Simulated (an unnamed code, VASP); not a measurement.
**YN: VASP beside the unnamed code**

```
Y N
1.0
     0.00000    2.64799    2.64799
     2.64799    0.00000    2.64799
     2.64799    2.64799    0.00000
Y N
1 1
Direct
  0.00000 0.00000 0.00000
  0.75000 0.75000 0.75000
```

The cell comes from a database or a generator and needn't be the stable form of this composition.

Alike in both runs: task single point; functional PBE; k mesh 6 × 6 × 6; occupations gaussian, width 0.1 eV; no spin polarisation.

|  | VASP | unnamed code |
| --- | --- | --- |
| version | VASP 6.6.1 | unnamed code |
| potentials or method | VASP PAW PBE potentials, release 64 (Y_sv, N) | scalar-relativistic, plane waves, PAW |
| plane-wave cutoff (eV) | 520 | 420 |
| valence electrons in the cell | 16 | 16 |

The unnamed code gave:

```
gap on the k mesh at the Fermi level (eV) : 2.04
least direct gap on the mesh (eV)         : 2.23
pressure (GPa)                            : -1.1
```

Problem. Estimate VASP's values.

Solution. gap on the k mesh at the Fermi level (eV): 2.03; least direct gap on the mesh (eV): 2.23; pressure (GPa): -1.2.

A k mesh can miss the band edges. PBE gaps usually lie below the measured ones, often by a third to a half.

Run times:

- unnamed code: 1.8 s of wall time on 1 thread (processor not recorded), started by `dft run input.yaml --threads 1 --pin off --max-ram 1331MiB --backend cpu --events-out ev --progress --plain --runs-dir out`.

Each time is that of a single run on a shared host, so it is rough. A run may also have computed things that aren't shown. The unnamed code was a development build. These times show the scale of the cost.
